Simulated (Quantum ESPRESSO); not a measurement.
# Cu2O (Cuprite) (Pn-3m) in Quantum ESPRESSO: further runs

One crystal, Cu2O (Cuprite), is run at these levels: PBEsol; tasks: single point, equation of state.

All numbers are computed with Quantum ESPRESSO 7.5; they aren't measurements. Logs are shortened: lines on timing, memory, paths and dates and some standing lists are left out, and cuts for length are marked.

**What was measured.**

“Phonons, Nature of Bonding and Their Relation to Anomalous Thermal Expansion Behavior of M2O (M=Au, Ag, Cu)”, 2013, arxiv:1311.4701 quotes, for a bulk crystal of Cu2O: bulk modulus 112 GPa.

The results are compared with them further down.

### Step 1. Starting point

It takes space group Pn-3m (No. 224, cubic). The conventional cell has a = 4.260 Å, b = 4.260 Å, c = 4.260 Å, α = 90.00°, β = 90.00°, γ = 90.00°. Cu (site symmetry -3m) is surrounded by 2 O at 1.84 Å. O (site symmetry -43m) has 4 Cu at 1.84 Å as nearest neighbours.

### Step 2. Single point, PBEsol, 12.11 Å³/atom

The input, pw.in:

```
&CONTROL
  calculation = 'scf'
  prefix = 'pwscf'
  outdir = './tmp'
  pseudo_dir = './pseudo'
  tprnfor = .true.
  tstress = .true.
  disk_io = 'nowf'
/
&SYSTEM
  ibrav = 0
  nat = 6
  ntyp = 2
  ecutwfc = 45
  ecutrho = 360
  nbnd = 57
  occupations = 'smearing'
  smearing = 'fd'
  degauss = 0.00367493
/
&ELECTRONS
  conv_thr = 1.2d-09
  electron_maxstep = 120
  mixing_beta = 0.5
/
ATOMIC_SPECIES
Cu    63.5460 cu_pbesol_v1.2.uspp.F.UPF
O     15.9990 o_pbesol_v1.2.uspp.F.UPF
CELL_PARAMETERS angstrom
   4.1730368231    0.0000000000    0.0000000000
   0.0000000000    4.1730368231    0.0000000000
   0.0000000000    0.0000000000    4.1730368231
ATOMIC_POSITIONS crystal
Cu     0.7500000000    0.2500000000    0.7500000000
Cu     0.7500000000    0.7500000000    0.2500000000
Cu     0.2500000000    0.7500000000    0.7500000000
Cu     0.2500000000    0.2500000000    0.2500000000
O      0.5000000000    0.5000000000    0.5000000000
O      0.0000000000    0.0000000000    0.0000000000
K_POINTS automatic
6 6 6 0 0 0
```

Potentials or basis: GBRV 1.5 PBEsol.

On the command line:

```sh
$ OMP_NUM_THREADS=1 mpirun -n 2 pw.x -nk 2 -in pw.in > pw.out
```

pw.out:

```text
This program is part of the open-source Quantum ESPRESSO suite
     for quantum simulation of materials; please cite
         "P. Giannozzi et al., J. Phys.:Condens. Matter 21 395502 (2009);
         "P. Giannozzi et al., J. Phys.:Condens. Matter 29 465901 (2017);
         "P. Giannozzi et al., J. Chem. Phys. 152 154105 (2020);
     in publications or presentations arising from this work. More details at

     Message from routine setup:
     using ibrav=0 with symmetry is DISCOURAGED, use correct ibrav instead

     K-points division:     npool     =       2
     Subspace diagonalization in iterative solution of the eigenvalue problem:
     a serial algorithm will be used

     G-vector sticks info
     --------------------
     sticks:   dense  smooth     PW     G-vecs:    dense   smooth      PW
     Sum        1781     885    277                56619    20005    3407

     Using Slab Decomposition

     bravais-lattice index     =            0
     lattice parameter (alat)  =       7.8859  a.u.
     unit-cell volume          =     490.4032 (a.u.)^3
     number of atoms/cell      =            6
     number of atomic types    =            2
     number of electrons       =        88.00
     number of Kohn-Sham states=           57
     kinetic-energy cutoff     =      45.0000  Ry
     charge density cutoff     =     360.0000  Ry
     scf convergence threshold =      1.2E-09
     mixing beta               =       0.5000
     number of iterations used =            8  plain     mixing
     Exchange-correlation= SLA  PW   PSX  PSC
                           (   1   4  10   8   0   0   0)

     celldm(1)=   7.885897  celldm(2)=   0.000000  celldm(3)=   0.000000
     celldm(4)=   0.000000  celldm(5)=   0.000000  celldm(6)=   0.000000

     crystal axes: (cart. coord. in units of alat)
               a(1) = (   1.000000   0.000000   0.000000 )
               a(2) = (   0.000000   1.000000   0.000000 )
               a(3) = (   0.000000   0.000000   1.000000 )

     reciprocal axes: (cart. coord. in units 2 pi/alat)
               b(1) = (  1.000000  0.000000  0.000000 )
               b(2) = (  0.000000  1.000000  0.000000 )
               b(3) = (  0.000000  0.000000  1.000000 )

     PseudoPot. # 1 for Cu read from file:
     cu_pbesol_v1.2.uspp.F.UPF
     Pseudo is Ultrasoft + core correction, Zval = 19.0
     Generated by new atomic code, or converted to UPF format
     Using radial grid of  867 points,  6 beta functions with:
                l(1) =   0
                l(2) =   0
                l(3) =   1
                l(4) =   1
                l(5) =   2
                l(6) =   2
     Q(r) pseudized with  8 coefficients,  rinner =    1.150   1.150   1.150
                                                       1.150   1.150

     PseudoPot. # 2 for O  read from file:
     o_pbesol_v1.2.uspp.F.UPF
     Pseudo is Ultrasoft + core correction, Zval =  6.0
     Generated by new atomic code, or converted to UPF format
     Using radial grid of  737 points,  5 beta functions with:
                l(1) =   0
                l(2) =   0
                l(3) =   1
                l(4) =   1
                l(5) =   2
     Q(r) pseudized with  8 coefficients,  rinner =    0.900   0.900   0.900
                                                       0.900   0.900

     atomic species   valence    mass     pseudopotential
     Cu               19.00    63.54600     Cu( 1.00)
     O                 6.00    15.99900     O ( 1.00)

     48 Sym. Ops., with inversion, found (24 have fractional translation)

   Cartesian axes

     site n.     atom                  positions (alat units)
         1        Cu     tau(   1) = (   0.7500000   0.2500000   0.7500000  )
         2        Cu     tau(   2) = (   0.7500000   0.7500000   0.2500000  )
         3        Cu     tau(   3) = (   0.2500000   0.7500000   0.7500000  )
         4        Cu     tau(   4) = (   0.2500000   0.2500000   0.2500000  )
         5        O      tau(   5) = (   0.5000000   0.5000000   0.5000000  )
         6        O      tau(   6) = (   0.0000000   0.0000000   0.0000000  )

     number of k points=    20  Fermi-Dirac smearing, width (Ry)=  0.0037
                       cart. coord. in units 2pi/alat
        k(    1) = (   0.0000000   0.0000000   0.0000000), wk =   0.0092593
        k(    2) = (   0.0000000   0.0000000   0.1666667), wk =   0.0555556
        k(    3) = (   0.0000000   0.0000000   0.3333333), wk =   0.0555556
        k(    4) = (   0.0000000   0.0000000  -0.5000000), wk =   0.0277778
        k(    5) = (   0.0000000   0.1666667   0.1666667), wk =   0.1111111
        k(    6) = (   0.0000000   0.1666667   0.3333333), wk =   0.2222222
[... 12 lines left out ...]
        k(   19) = (   0.3333333  -0.5000000  -0.5000000), wk =   0.0555556
        k(   20) = (  -0.5000000  -0.5000000  -0.5000000), wk =   0.0092593

     Dense  grid:    56619 G-vectors     FFT dimensions: (  48,  48,  48)

     Smooth grid:    20005 G-vectors     FFT dimensions: (  36,  36,  36)

     Check: negative core charge=   -0.000002

     Initial potential from superposition of free atoms

     starting charge      84.0000, renormalised to      88.0000
     Starting wfcs are   60 randomized atomic wfcs

     Self-consistent Calculation

     iteration #  1     ecut=    45.00 Ry     beta= 0.50
     Davidson diagonalization with overlap
     ethr =  1.00E-02,  avg # of iterations =  3.8

     total energy              =   -1669.14258620 Ry
     estimated scf accuracy    <      17.01384993 Ry

     iteration #  2     ecut=    45.00 Ry     beta= 0.50
     Davidson diagonalization with overlap
     ethr =  1.00E-02,  avg # of iterations =  3.0
[... 141 lines left out ...]
     total energy              =   -1678.36663172 Ry
     estimated scf accuracy    <          2.2E-09 Ry

     iteration # 23     ecut=    45.00 Ry     beta= 0.50
     Davidson diagonalization with overlap
     ethr =  2.49E-12,  avg # of iterations =  1.4

     End of self-consistent calculation

          k = 0.0000 0.0000 0.0000 (  2517 PWs)   bands (ev):

  -100.4500-100.4478-100.4478-100.4478 -58.1958 -58.1758 -58.1758 -58.1758
   -57.9388 -57.9388 -57.9284 -57.9284 -57.9284 -57.9238 -57.9238 -57.9238
    -9.1627  -8.2603   3.5832   3.5832   3.5832   6.1471   6.2410   6.2410
     6.2410   8.1299   8.1299   8.2767   8.2767   8.2767   9.2691   9.2691
     9.3981   9.3981   9.3981   9.5409   9.5409   9.5409   9.7942   9.7942
     9.7942  11.5086  11.5086  11.5086  12.1950  12.4081  12.4081  19.7568
    19.7568  19.7568  20.8995  20.8995  20.8995  22.2801  24.4512  24.4514
    24.4657
[... 80 lines left out ...]
  -100.4486-100.4486-100.4480-100.4480 -58.1860 -58.1860 -58.1755 -58.1755
   -57.9340 -57.9340 -57.9316 -57.9316 -57.9270 -57.9270 -57.9246 -57.9246
    -8.6897  -8.6897   3.5832   3.5832   4.6981   4.6981   5.3291   5.3291
     7.9916   7.9916   8.4934   8.4934   8.9092   8.9092   8.9330   8.9330
     9.1342   9.1342   9.4094   9.4094   9.4433   9.4433   9.8202   9.8202
    10.1100  10.1100  10.8433  10.8433  13.6274  13.6274  15.4003  15.4003
    18.5718  18.5718  19.3687  19.3687  23.6052  23.6052  24.2999  24.3000
    24.4988

          k = 0.0000-0.5000-0.5000 (  2496 PWs)   bands (ev):

  -100.4484-100.4484-100.4482-100.4482 -58.1860 -58.1860 -58.1755 -58.1755
   -57.9344 -57.9344 -57.9311 -57.9311 -57.9275 -57.9275 -57.9242 -57.9242
    -8.6826  -8.6826   3.4667   3.4667   4.7216   4.7216   5.4171   5.4171
     8.1574   8.1574   8.4073   8.4073   8.9466   8.9466   9.0014   9.0014
     9.0463   9.0463   9.3766   9.3766   9.4039   9.4039   9.8537   9.8537
    10.1488  10.1488  10.7805  10.7805  13.3907  13.3907  15.4438  15.4438
    18.3960  18.3960  19.9360  19.9360  22.6564  22.6564  24.2630  24.2630
    25.4400

          k = 0.1667 0.1667 0.1667 (  2515 PWs)   bands (ev):
[... 45 lines left out ...]
  -100.4486-100.4485-100.4481-100.4480 -58.1905 -58.1814 -58.1756 -58.1755
   -57.9355 -57.9349 -57.9336 -57.9291 -57.9262 -57.9258 -57.9247 -57.9245
    -8.8085  -8.5555   3.5728   3.6742   4.2260   5.0369   5.2975   5.3332
     7.8908   8.0400   8.2853   8.6971   8.8523   8.9211   8.9859   9.0160
     9.0696   9.1822   9.3748   9.4309   9.5135   9.5645   9.6934   9.8152
    10.1160  10.2437  10.7561  10.8544  13.4468  14.3715  14.9109  15.5149
    16.9916  17.3588  21.1869  21.4147  22.1118  22.6460  24.5212  24.5271
    25.3704

          k = 0.1667-0.5000-0.5000 (  2500 PWs)   bands (ev):

  -100.4485-100.4483-100.4482-100.4482 -58.1913 -58.1808 -58.1755 -58.1755
   -57.9355 -57.9355 -57.9344 -57.9277 -57.9264 -57.9264 -57.9243 -57.9241
    -8.8212  -8.5281   3.5223   3.5223   4.2757   5.0366   5.3771   5.3771
     8.0794   8.0794   8.1038   8.6935   8.8659   8.9511   8.9511   9.1009
     9.1362   9.1362   9.3345   9.3840   9.4991   9.5584   9.7616   9.7616
    10.2770  10.2770  10.6739  10.8259  13.0181  14.4335  15.1432  15.1432
    17.2614  17.2614  21.2087  21.8577  21.9056  21.9056  24.8507  25.3883
    25.8088

          k = 0.3333 0.3333 0.3333 (  2485 PWs)   bands (ev):
[... 12 lines left out ...]
  -100.4485-100.4484-100.4482-100.4481 -58.1939 -58.1781 -58.1756 -58.1755
   -57.9369 -57.9364 -57.9356 -57.9265 -57.9248 -57.9248 -57.9247 -57.9244
    -8.8868  -8.4461   3.6143   3.7732   3.8371   5.1873   5.2808   5.3115
     7.8793   7.9925   8.0984   8.7463   8.7609   8.9459   8.9868   9.0759
     9.1935   9.2311   9.3605   9.5403   9.5724   9.6284   9.6555   9.6611
    10.3927  10.4669  10.6026  10.8612  13.8004  14.0600  14.5747  15.6944
    16.3217  16.7842  20.2732  21.0614  23.7448  24.1664  25.1006  25.1189
    26.3004

          k = 0.3333-0.5000-0.5000 (  2468 PWs)   bands (ev):

  -100.4485-100.4482-100.4482-100.4482 -58.1951 -58.1770 -58.1755 -58.1755
   -57.9370 -57.9370 -57.9368 -57.9252 -57.9247 -57.9247 -57.9243 -57.9241
    -8.9137  -8.4034   3.6400   3.6400   3.8672   5.2047   5.2979   5.2979
     7.9546   7.9635   7.9635   8.7182   8.7243   8.9713   8.9713   9.0124
     9.2983   9.2983   9.3325   9.5041   9.6096   9.6096   9.6684   9.6869
    10.5275  10.6244  10.6244  10.8613  13.3991  14.2685  14.2685  15.7286
    16.6766  16.6766  19.5424  20.4531  24.9030  24.9030  25.4380  25.5505
    26.4680

          k =-0.5000-0.5000-0.5000 (  2512 PWs)   bands (ev):

  -100.4485-100.4482-100.4482-100.4482 -58.1966 -58.1756 -58.1756 -58.1756
   -57.9377 -57.9377 -57.9377 -57.9243 -57.9243 -57.9241 -57.9241 -57.9241
    -8.9459  -8.3551   3.7028   3.7028   3.7028   5.2581   5.2581   5.2581
     7.9164   7.9164   7.9164   8.6723   8.6723   8.9717   8.9717   8.9717
     9.3378   9.3378   9.3378   9.5573   9.5573   9.5573   9.7350   9.7350
    10.4708  10.8772  10.8772  10.8772  13.7488  13.7488  13.7488  16.5820
    16.5820  16.5820  18.5789  19.7870  25.6703  25.6703  26.9631  26.9631
    26.9631

     the Fermi energy is    11.8965 ev

!    total energy              =   -1678.36663172 Ry
     estimated scf accuracy    <          3.0E-10 Ry
     smearing contrib. (-TS)   =      -0.00000160 Ry
     internal energy E=F+TS    =   -1678.36663013 Ry

     The total energy is F=E-TS. E is the sum of the following terms:
     one-electron contribution =   -1268.30382070 Ry
     hartree contribution      =     677.09400052 Ry
     xc contribution           =    -168.01613158 Ry
     ewald contribution        =    -919.14067837 Ry

     convergence has been achieved in  23 iterations

     Forces acting on atoms (cartesian axes, Ry/au):

     atom    1 type  1   force =    -0.00000000   -0.00000000    0.00000000
     atom    2 type  1   force =    -0.00000000    0.00000000    0.00000000
     atom    3 type  1   force =     0.00000000    0.00000000   -0.00000000
     atom    4 type  1   force =     0.00000000    0.00000000   -0.00000000
     atom    5 type  2   force =     0.00000000    0.00000000    0.00000000
     atom    6 type  2   force =     0.00000000    0.00000000    0.00000000

     Total force =     0.000000     Total SCF correction =     0.000000

     Computing stress (Cartesian axis) and pressure

          total   stress  (Ry/bohr**3)                   (kbar)     P=       53.01
   0.00036037   0.00000000   0.00000000           53.01        0.00        0.00
   0.00000000   0.00036037   0.00000000            0.00       53.01        0.00
   0.00000000   0.00000000   0.00036037            0.00        0.00       53.01

=------------------------------------------------------------------------------=
   JOB DONE.
=------------------------------------------------------------------------------=
```

Wall time 74 s (2 MPI ranks of Arm Neoverse V1, shared host); peak memory 0.36 GiB.

Results:

```
Free energy            : -22835.3413 eV
Pressure               : 5.3 GPa
Band gap on the k mesh : 0.69 eV, direct
```

### Step 3. Single point, PBEsol, 12.37 Å³/atom

Edit pw.in of step 2 so:

```diff
@@ -29,5 +29,5 @@
 CELL_PARAMETERS angstrom
-   4.1730368231    0.0000000000    0.0000000000
-   0.0000000000    4.1730368231    0.0000000000
-   0.0000000000    0.0000000000    4.1730368231
+   4.2024253747    0.0000000000    0.0000000000
+   0.0000000000    4.2024253747    0.0000000000
+   0.0000000000    0.0000000000    4.2024253747
 ATOMIC_POSITIONS crystal
```

Potentials or basis: GBRV 1.5 PBEsol.

On the command line:

```sh
$ OMP_NUM_THREADS=1 mpirun -n 2 pw.x -nk 2 -in pw.in > pw.out
```

Wall time 65 s (2 MPI ranks of Arm Neoverse V1, shared host); peak memory 0.36 GiB.

It converged, with:

| Item | Value |
| --- | --- |
| Free energy | -22835.3846 eV |
| Pressure | 2.1 GPa |
| Band gap on the k mesh | 0.63 eV, direct |

### Step 4. Single point, PBEsol, 12.63 Å³/atom

Edit pw.in of step 3 so:

```diff
@@ -29,5 +29,5 @@
 CELL_PARAMETERS angstrom
-   4.2024253747    0.0000000000    0.0000000000
-   0.0000000000    4.2024253747    0.0000000000
-   0.0000000000    0.0000000000    4.2024253747
+   4.2314085345    0.0000000000    0.0000000000
+   0.0000000000    4.2314085345    0.0000000000
+   0.0000000000    0.0000000000    4.2314085345
 ATOMIC_POSITIONS crystal
```

On the command line:

```sh
$ OMP_NUM_THREADS=1 mpirun -n 2 pw.x -nk 2 -in pw.in > pw.out
```

It took 78 s on 2 MPI ranks of Arm Neoverse V1, shared host; peak memory 0.36 GiB.

The run converged. Its results:

```
Free energy            : -22835.3986 eV
Pressure               : -0.7 GPa
Band gap on the k mesh : 0.58 eV, direct
```

### Step 5. Single point, PBEsol, 12.88 Å³/atom

Edit pw.in of step 4 so:

```diff
@@ -29,5 +29,5 @@
 CELL_PARAMETERS angstrom
-   4.2314085345    0.0000000000    0.0000000000
-   0.0000000000    4.2314085345    0.0000000000
-   0.0000000000    0.0000000000    4.2314085345
+   4.2600000000    0.0000000000    0.0000000000
+   0.0000000000    4.2600000000    0.0000000000
+   0.0000000000    0.0000000000    4.2600000000
 ATOMIC_POSITIONS crystal
```

On the command line:

```sh
$ OMP_NUM_THREADS=1 mpirun -n 2 pw.x -nk 2 -in pw.in > pw.out
```

It took 86 s on 2 MPI ranks of Arm Neoverse V1, shared host; peak memory 0.38 GiB.

Results (log left out):

```
Free energy            : -22835.3868 eV
Pressure               : -3.2 GPa
Band gap on the k mesh : 0.53 eV, direct
```

### Step 6. Single point, PBEsol, 13.14 Å³/atom

Edit pw.in of step 5 so:

```diff
@@ -29,5 +29,5 @@
 CELL_PARAMETERS angstrom
-   4.2600000000    0.0000000000    0.0000000000
-   0.0000000000    4.2600000000    0.0000000000
-   0.0000000000    0.0000000000    4.2600000000
+   4.2882127427    0.0000000000    0.0000000000
+   0.0000000000    4.2882127427    0.0000000000
+   0.0000000000    0.0000000000    4.2882127427
 ATOMIC_POSITIONS crystal
```

Potentials or basis: GBRV 1.5 PBEsol.

On the command line:

```sh
$ OMP_NUM_THREADS=1 mpirun -n 2 pw.x -nk 2 -in pw.in > pw.out
```

Wall time 92 s (2 MPI ranks of Arm Neoverse V1, shared host); peak memory 0.38 GiB.

Results (log left out):

```yaml
Free_energy: -22835.3520 eV
Pressure: -5.5 GPa
Band_gap_on_the_k_mesh: 0.49 eV, direct
```

### Step 7. Single point, PBEsol, 13.40 Å³/atom

Edit pw.in of step 6 so:

```diff
@@ -29,5 +29,5 @@
 CELL_PARAMETERS angstrom
-   4.2882127427    0.0000000000    0.0000000000
-   0.0000000000    4.2882127427    0.0000000000
-   0.0000000000    0.0000000000    4.2882127427
+   4.3160590603    0.0000000000    0.0000000000
+   0.0000000000    4.3160590603    0.0000000000
+   0.0000000000    0.0000000000    4.3160590603
 ATOMIC_POSITIONS crystal
```

On the command line:

```sh
$ OMP_NUM_THREADS=1 mpirun -n 2 pw.x -nk 2 -in pw.in > pw.out
```

It took 67 s on 2 MPI ranks of Arm Neoverse V1, shared host; peak memory 0.38 GiB.

The run converged. Its results:

| Property | Result |
| --- | --- |
| Free energy | -22835.2967 eV |
| Pressure | -7.5 GPa |
| Band gap on the k mesh | 0.45 eV, direct |

### Step 8. Single point, PBEsol, 13.66 Å³/atom

Edit pw.in of step 7 so:

```diff
@@ -29,5 +29,5 @@
 CELL_PARAMETERS angstrom
-   4.3160590603    0.0000000000    0.0000000000
-   0.0000000000    4.3160590603    0.0000000000
-   0.0000000000    0.0000000000    4.3160590603
+   4.3435506235    0.0000000000    0.0000000000
+   0.0000000000    4.3435506235    0.0000000000
+   0.0000000000    0.0000000000    4.3435506235
 ATOMIC_POSITIONS crystal
```

On the command line:

```sh
$ OMP_NUM_THREADS=1 mpirun -n 2 pw.x -nk 2 -in pw.in > pw.out
```

Wall time 69 s (2 MPI ranks of Arm Neoverse V1, shared host); peak memory 0.38 GiB.

The run converged. Its results:

```yaml
Free_energy: -22835.2229 eV
Pressure: -9.2 GPa
Band_gap_on_the_k_mesh: 0.41 eV, direct
```

### Step 9. Equation of state, PBEsol

Potentials or basis: GBRV 1.5 PBEsol.

This step only gathers the single runs of the series.

What came out:

```yaml
Equilibrium_volume: 12.63 Å³/atom
Bulk_modulus: 131 GPa
Pressure_derivative_of_the_bulk_modulus: 4.7
```

Energy against volume, from the lowest point:
| volume (Å³/atom) | energy (meV/atom) |
| --- | --- |
| 12.112 | 9.55 |
| 12.369 | 2.34 |
| 12.627 | 0.00 |
| 12.885 | 1.98 |
| 13.142 | 7.77 |
| 13.400 | 16.99 |
| 13.658 | 29.29 |

Caveat: the run has no spin polarisation.

### Step 10. Comparison with measurements

Step 9. Against the measured bulk modulus of Cu2O, 112 GPa (quoted in “Phonons, Nature of Bonding and Their Relation to Anomalous Thermal Expansion Behavior of M2O (M=Au, Ag, Cu)”, 2013, arxiv:1311.4701), the calculated 131 GPa is off by +16.9 %. The fit is for a static lattice scaled at fixed shape and fixed fractional positions.
